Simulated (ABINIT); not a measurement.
# SnTe (Fm-3m) in ABINIT: notebook

The runs below take SnTe through equation of state, band structure, with PBE, revPBE, PW91.

All numbers are computed with ABINIT 10.8.3 (patched build); they aren't measurements. Logs are shortened: lines on timing, memory, paths and dates and some standing lists are left out, and cuts for length are marked. The log counts tension as positive stress, the text compression.

## Step 1: Starting point

The structure is cubic, space group Fm-3m (No. 225). The conventional cell has a = 6.302 Å, b = 6.302 Å, c = 6.302 Å, α = 90.00°, β = 90.00°, γ = 90.00°. Te (site symmetry m-3m) is surrounded by 6 Sn at 3.15 Å. Sn (site symmetry m-3m) has 6 Te at 3.15 Å as nearest neighbours.

## Step 2: Equation of state, PBE

run.abi

```
ndtset 7
getwfk -1
scalecart1 3*0.9795861087
scalecart2 3*0.9864848297
scalecart3 3*0.9932883884
scalecart4 3*1.0000000000
scalecart5 3*1.0066227096
scalecart6 3*1.0131594038
scalecart7 3*1.0196128224

pp_dirpath "./"
pseudos "Te.GGA_PBE-JTH.xml, Sn.GGA_PBE-JTH_sp.xml"

acell 4.455974803 4.455974803 4.455974803 Angstrom
rprim
     0.0000000000     0.7071067812     0.7071067812
     0.7071067812     0.0000000000     0.7071067812
     0.7071067812     0.7071067812     0.0000000000
ntypat 2
znucl 52 50
natom 2
typat 1 2
xred
     0.5000000000     0.5000000000     0.5000000000
     0.0000000000     0.0000000000     0.0000000000

ecut 408.170794 eV
pawecutdg 30.0

kptopt 1
ngkpt 7 7 7
nshiftk 1
shiftk 0.0 0.0 0.0

ixc 11

nband 9
occopt 3
tsmear 0.05 eV

nstep 100
tolvrs 1.0e-9

iomode 3
prtwf 1
prtden 0
prteig 0
prtebands 0
enunit 2
```

Potentials or basis: JTH PAW PBE v2.0 sp.

Launch:

```bash
abinit run.abi > log 2>&1
```

run.abo:

```text
.Version 10.8.3 of ABINIT
 DATASET    1 : space group Fm -3 m (#225); Bravais cF (face-center cubic)
================================================================================
 Values of the parameters that define the memory need for DATASET  1.
     intxc =       0    ionmov =       0      iscf =      17    lmnmax =      13
     lnmax =       5     mgfft =      30  mpssoang =       3    mqgrid =    3001
     natom =       2  nloc_mem =       2    nspden =       1   nspinor =       1
    nsppol =       1      nsym =      48    n1xccc =       1    ntypat =       2
    occopt =       3   xclevel =       2
       mpw =        1117          nfft =       27000          nkpt =          20
 PAW method is used; the additional fine FFT grid is defined by:
   mgfftf=        45    nfftf =     91125
================================================================================
================================================================================
[... 71 lines left out ...]
 DATASET    7 : space group Fm -3 m (#225); Bravais cF (face-center cubic)
================================================================================
 Values of the parameters that define the memory need for DATASET  7.
     intxc =       0    ionmov =       0      iscf =      17    lmnmax =      13
     lnmax =       5     mgfft =      30  mpssoang =       3    mqgrid =    3001
     natom =       2  nloc_mem =       2    nspden =       1   nspinor =       1
    nsppol =       1      nsym =      48    n1xccc =       1    ntypat =       2
    occopt =       3   xclevel =       2
       mpw =        1267          nfft =       27000          nkpt =          20
 PAW method is used; the additional fine FFT grid is defined by:
   mgfftf=        45    nfftf =     91125
================================================================================
================================================================================

--------------------------------------------------------------------------------
------------- Echo of variables that govern the present computation ------------
--------------------------------------------------------------------------------
 -outvars: echo values of preprocessed input variables --------
            acell      8.4205720016E+00  8.4205720016E+00  8.4205720016E+00 Bohr
              amu      1.27600000E+02  1.18710000E+02
             ecut      1.50000000E+01 Hartree
           enunit           2
           getwfk          -1
              ixc          11
           jdtset        1    2    3    4    5    6    7
         kptrlatt        7    0    0      0    7    0      0    0    7
          kptrlen1     5.77407275E+01
          kptrlen2     5.81473658E+01
          kptrlen3     5.85483948E+01
          kptrlen4     5.89440040E+01
          kptrlen5     5.93343730E+01
          kptrlen6     5.97196720E+01
          kptrlen7     6.01000623E+01
            natom           2
            nband           9
           ndtset           7
[... 115 lines left out ...]
 getcut: wavevector=  0.0000  0.0000  0.0000  ngfft=  45  45  45
         ecut(hartree)=     30.000   => boxcut(ratio)=   2.16343

--- Pseudopotential description ------------------------------------------------
- pspini: atom type   1  psp file is ./Te.GGA_PBE-JTH.xml
 Pseudopotential format is: paw10
 basis_size (lnmax)=  4 (lmn_size=  8), orbitals=   0   0   1   1
 Spheres core radius: rc_sph= 2.31107438
 Shapefunction is SIN type: shapef(r)=[sin(pi*r/rshp)/(pi*r/rshp)]**2
 Radius for shape functions =  2.10488624
 Compensation charge density is not taken into account in XC energy/potential

- pspini: atom type   2  psp file is ./Sn.GGA_PBE-JTH_sp.xml
 Pseudopotential format is: paw10
 basis_size (lnmax)=  5 (lmn_size= 13), orbitals=   0   0   1   1   2
 Spheres core radius: rc_sph= 2.70161971
 Shapefunction is SIN type: shapef(r)=[sin(pi*r/rshp)/(pi*r/rshp)]**2
 Radius for shape functions =  2.11181860
 Compensation charge density is not taken into account in XC energy/potential

   1.38203960E+03                                ecore*ucvol(ha*bohr**3)
--------------------------------------------------------------------------------

================================================================================

--- !BeginCycle
iteration_state: {dtset: 1, }
solver: {iscf: 17, nstep: 100, nline: 4, wfoptalg: 10, }
tolerances: {tolvrs: 1.00E-09, }
...
[... 1275 lines left out ...]
-Cartesian components of stress tensor (GPa)         [Pressure= -4.9175E-01 GPa]
- sigma(1 1)=  4.91749081E-01  sigma(3 2)=  0.00000000E+00
- sigma(2 2)=  4.91749081E-01  sigma(3 1)=  0.00000000E+00
- sigma(3 3)=  4.91749081E-01  sigma(2 1)=  0.00000000E+00

== END DATASET(S) ==============================================================
================================================================================

 -outvars: echo values of variables after computation  --------
            acell      8.4205720016E+00  8.4205720016E+00  8.4205720016E+00 Bohr
           etotal1    -1.1937747301E+01
           etotal2    -1.1939177094E+01
           etotal3    -1.1940250058E+01
           etotal4    -1.1941002898E+01
           etotal5    -1.1941467590E+01
           etotal6    -1.1941672371E+01
           etotal7    -1.1941642667E+01
            fcart1    -0.0000000000E+00 -0.0000000000E+00 -0.0000000000E+00
                      -0.0000000000E+00 -0.0000000000E+00 -0.0000000000E+00
            fcart2    -0.0000000000E+00 -0.0000000000E+00 -0.0000000000E+00
                      -0.0000000000E+00 -0.0000000000E+00 -0.0000000000E+00
            fcart3    -0.0000000000E+00 -0.0000000000E+00 -0.0000000000E+00
                      -0.0000000000E+00 -0.0000000000E+00 -0.0000000000E+00
            fcart4    -0.0000000000E+00 -0.0000000000E+00 -0.0000000000E+00
                      -0.0000000000E+00 -0.0000000000E+00 -0.0000000000E+00
            fcart5    -0.0000000000E+00 -0.0000000000E+00 -0.0000000000E+00
                      -0.0000000000E+00 -0.0000000000E+00 -0.0000000000E+00
[... 38 lines left out ...]
                       0.0000000000E+00  0.0000000000E+00  0.0000000000E+00
           xangst1     3.0865288907E+00  3.0865288907E+00  3.0865288907E+00
                       0.0000000000E+00  0.0000000000E+00  0.0000000000E+00
           xangst2     3.1082657257E+00  3.1082657257E+00  3.1082657257E+00
                       0.0000000000E+00  0.0000000000E+00  0.0000000000E+00
           xangst3     3.1297027186E+00  3.1297027186E+00  3.1297027186E+00
                       0.0000000000E+00  0.0000000000E+00  0.0000000000E+00
           xangst4     3.1508500001E+00  3.1508500001E+00  3.1508500001E+00
                       0.0000000000E+00  0.0000000000E+00  0.0000000000E+00
           xangst5     3.1717171646E+00  3.1717171646E+00  3.1717171646E+00
                       0.0000000000E+00  0.0000000000E+00  0.0000000000E+00
           xangst6     3.1923133075E+00  3.1923133075E+00  3.1923133075E+00
                       0.0000000000E+00  0.0000000000E+00  0.0000000000E+00
           xangst7     3.2126470615E+00  3.2126470615E+00  3.2126470615E+00
                       0.0000000000E+00  0.0000000000E+00  0.0000000000E+00
             xred      5.0000000000E-01  5.0000000000E-01  5.0000000000E-01
                       0.0000000000E+00  0.0000000000E+00  0.0000000000E+00
 Calculation completed.
```

It took 39 s on 1 thread of Arm Neoverse V2, shared host; peak memory 0.14 GiB.

What came out:

- Equilibrium volume: 32.76 Å³/atom
- Bulk modulus: 41 GPa
- Pressure derivative of the bulk modulus: 4.4

Energy against volume, from the lowest point:
```csv
volume (Å³/atom),energy (meV/atom)
29.404,53.40
30.030,33.95
30.656,19.35
31.281,9.11
31.907,2.79
32.532,0.00
33.158,0.40
```

Caveat: the cutoff is too short for stress, so the log's stress isn't used; pressures at fixed basis lie under the slope of the energies; this odd mesh misses L, where the gap lies, so gap, dielectric constants and Born charges aren't listed; this set keeps more shells in the core, which shifts pressures and gaps. The run has no spin-orbit coupling, so splittings on Te are missing.

## Step 3: Equation of state, revPBE

Edit run.abi of step 2 so:

```diff
@@ -13,7 +13,7 @@
 
-acell 4.455974803 4.455974803 4.455974803 Angstrom
+acell 3*1.0 Angstrom
 rprim
-     0.0000000000     0.7071067812     0.7071067812
-     0.7071067812     0.0000000000     0.7071067812
-     0.7071067812     0.7071067812     0.0000000000
+     0.0000000000     3.1508500000     3.1508500000
+     3.1508500000     0.0000000000     3.1508500000
+     3.1508500000     3.1508500000     0.0000000000
 ntypat 2
@@ -34,3 +34,3 @@
 
-ixc 11
+ixc 14
 
@@ -48,2 +48 @@
 prtebands 0
-enunit 2
```

Potentials or basis: JTH PAW PBE v2.0 sp.

Launch:

```bash
abinit run.abi > log 2>&1
```

It took 38 s on 1 thread of Arm Neoverse V2, shared host; peak memory 0.14 GiB.

It converged, with:

- Equilibrium volume: 33.55 Å³/atom (rough: see the caveat)
- Bulk modulus: 38 GPa (rough)

Energy against volume, from the lowest point:
```tsv
volume (Å³/atom)	energy (meV/atom)
29.404	76.35
30.030	52.80
30.656	34.19
31.281	20.02
31.907	9.85
32.532	3.29
33.158	0.00
```

Caveat: the cutoff is too short for stress, so the log's stress isn't used; pressures at fixed basis lie under the slope of the energies; this odd mesh misses L, where the gap lies, so gap, dielectric constants and Born charges aren't listed; the minimum lies near or beyond the end of the volumes run; the PAW data sets were made with another functional, which shifts forces and pressure a little; this set keeps more shells in the core, which shifts pressures and gaps.

## Step 4: Band structure, PW91

run.abi

```
# Datasets: ground state, then fixed potential
ndtset 2

# Pseudopotentials
pp_dirpath "./"
pseudos "Te.GGA_PBE-JTH.xml, Sn.GGA_PBE-JTH_sp.xml"

# Structure
acell 3*1.0 Angstrom
rprim
     0.0000000000     3.1508500000     3.1508500000
     3.1508500000     0.0000000000     3.1508500000
     3.1508500000     3.1508500000     0.0000000000
ntypat 2
znucl 52 50
natom 2
typat 1 2
xred
     0.5000000000     0.5000000000     0.5000000000
     0.0000000000     0.0000000000     0.0000000000

# Plane-wave basis
ecut 408.170794 eV
pawecutdg 30.0

# Exchange and correlation
ixc -109134

# Bands and occupations
occopt 3
tsmear 0.05 eV

# SCF cycle
nstep 100

# Output
iomode 3
prtwf 0
prteig 0
prtebands 0
enunit 2
prtden1 1

# Dataset 1
kptopt1 1
ngkpt1 7 7 7
nshiftk1 1
shiftk1 0.0 0.0 0.0
nband1 9
tolvrs1 1.0e-9

# Dataset 2: bands along G-X-W-K-G-L-U-W-L-K
iscf2 -2
getden2 1
nband2 13
nbdbuf2 2
tolwfr2 1.0e-12
kptopt2 -9
ndivsm2 5
prteig2 1
prtvol2 -3
kptbounds2
     0.0000000000     0.0000000000     0.0000000000
     0.5000000000     0.0000000000     0.5000000000
     0.5000000000     0.2500000000     0.7500000000
     0.3750000000     0.3750000000     0.7500000000
     0.0000000000     0.0000000000     0.0000000000
     0.5000000000     0.5000000000     0.5000000000
     0.6250000000     0.2500000000     0.6250000000
     0.5000000000     0.2500000000     0.7500000000
     0.5000000000     0.5000000000     0.5000000000
     0.3750000000     0.3750000000     0.7500000000
```

Launch:

```bash
abinit run.abi > log 2>&1
```

Wall time 26 s (1 thread of Arm Neoverse V2, shared host); peak memory 0.12 GiB.

Results (log left out):

```
Free energy                                           : -325.9138 eV
Valence electrons inside the program's atomic spheres : Te 3.16; Sn 2.28
```

Levels at the corners of the path, in eV from the Fermi level:
| point | band 3 | band 4 | band 5 | band 6 | band 7 | band 8 |
| --- | --- | --- | --- | --- | --- | --- |
| Γ | -2.19 | -2.19 | -2.19 | 3.37 | 3.37 | 3.37 |
| X | -5.63 | -3.79 | -3.79 | 2.14 | 4.91 | 4.91 |
| W | -4.89 | -4.89 | -0.91 | 0.78 | 4.63 | 4.63 |
| K | -5.24 | -3.31 | -2.79 | 2.96 | 3.04 | 4.23 |
| Γ | -2.19 | -2.19 | -2.19 | 3.37 | 3.37 | 3.37 |
| L | -1.88 | -1.88 | -0.06 | 0.04 | 0.29 | 0.29 |
| U | -5.24 | -3.31 | -2.79 | 2.96 | 3.04 | 4.23 |
| W | -4.89 | -4.89 | -0.91 | 0.78 | 4.63 | 4.63 |
| L | -1.88 | -1.88 | -0.06 | 0.04 | 0.29 | 0.29 |
| K | -5.24 | -3.31 | -2.79 | 2.96 | 3.04 | 4.23 |

Caveat: the cutoff is too short for stress, so the log's stress isn't used; this odd mesh misses L, where the gap lies, so gap, dielectric constants and Born charges aren't listed; the PAW data sets were made with another functional, which shifts forces and pressure a little; spin-orbit coupling is left out, which moves the levels of the heavy elements; this set keeps more shells in the core, which shifts pressures and gaps.

## Step 5: Equation of state, PW91

run.abi

```
# Datasets: one volume each
ndtset 7
getwfk -1
scalecart1 3*0.9795861087
scalecart2 3*0.9864848297
scalecart3 3*0.9932883884
scalecart4 3*1.0000000000
scalecart5 3*1.0066227096
scalecart6 3*1.0131594038
scalecart7 3*1.0196128224

# Pseudopotentials
pp_dirpath "./"
pseudos "Te.GGA_PBE-JTH.xml, Sn.GGA_PBE-JTH_sp.xml"

# Structure
acell 8.4205719959 8.4205719959 8.4205719959
rprim
     0.0000000000     0.7071067812     0.7071067812
     0.7071067812     0.0000000000     0.7071067812
     0.7071067812     0.7071067812     0.0000000000
ntypat 2
znucl 52 50
natom 2
typat 1 2
xred
     0.5000000000     0.5000000000     0.5000000000
     0.0000000000     0.0000000000     0.0000000000

# Plane-wave basis
ecut 15.0
pawecutdg 30.0

# k points
kptopt 1
ngkpt 7 7 7
nshiftk 1
shiftk 0.0 0.0 0.0

# Exchange and correlation
ixc -109134

# Bands and occupations
nband 9
occopt 3
tsmear 0.05 eV

# SCF cycle
nstep 100
tolvrs 1.0e-9

# Output
iomode 3
prtwf 1
prtden 0
prteig 0
prtebands 0
enunit 1
```

Launch:

```bash
abinit run.abi > log 2>&1
```

It took 57 s on 1 thread of Arm Neoverse V2, shared host; peak memory 0.14 GiB.

It converged, with:

| Item | Value |
| --- | --- |
| Equilibrium volume | 32.72 Å³/atom |
| Bulk modulus | 42 GPa |
| Pressure derivative of the bulk modulus | 4.4 |

Energy against volume, from the lowest point:
```
volume (Å³/atom)  energy (meV/atom)
          29.404              53.06
          30.030              33.59
          30.656              19.02
          31.281               8.85
          31.907               2.64
          32.532               0.00
          33.158               0.59
```

Caveat: the cutoff is too short for stress, so the log's stress isn't used; pressures at fixed basis lie under the slope of the energies; this odd mesh misses L, where the gap lies, so gap, dielectric constants and Born charges aren't listed; the PAW data sets were made with another functional, which shifts forces and pressure a little; this set keeps more shells in the core, which shifts pressures and gaps. Zero-point motion and thermal expansion aren't in these numbers.

## Step 6: The runs side by side

| task | level | V0 of scaled cells (Å³/atom) | B0 (GPa) |
| --- | --- | --- | --- |
| equation of state | PBE | 32.76 | 41 |
| equation of state | revPBE | - | - |
| band structure | PW91 | - | - |
| equation of state | PW91 | 32.72 | 42 |

Alike in all rows: potentials or basis JTH PAW PBE v2.0 sp; no spin polarisation; cell as given; k mesh 7 × 7 × 7; cutoff (eV) 408; smearing fermi-dirac 0.05 eV.

Caveats: this set keeps more shells in the core, which shifts pressures and gaps; pressures at fixed basis lie under the slope of the energies (some runs); the PAW data sets were made with another functional, which shifts forces and pressure a little (some runs); the minimum lies near or beyond the end of the volumes run (some runs); spin-orbit coupling is left out, which moves the levels of the heavy elements (some runs).

Total energies depend on the potentials used, so only differences within one code and one set of settings carry meaning.
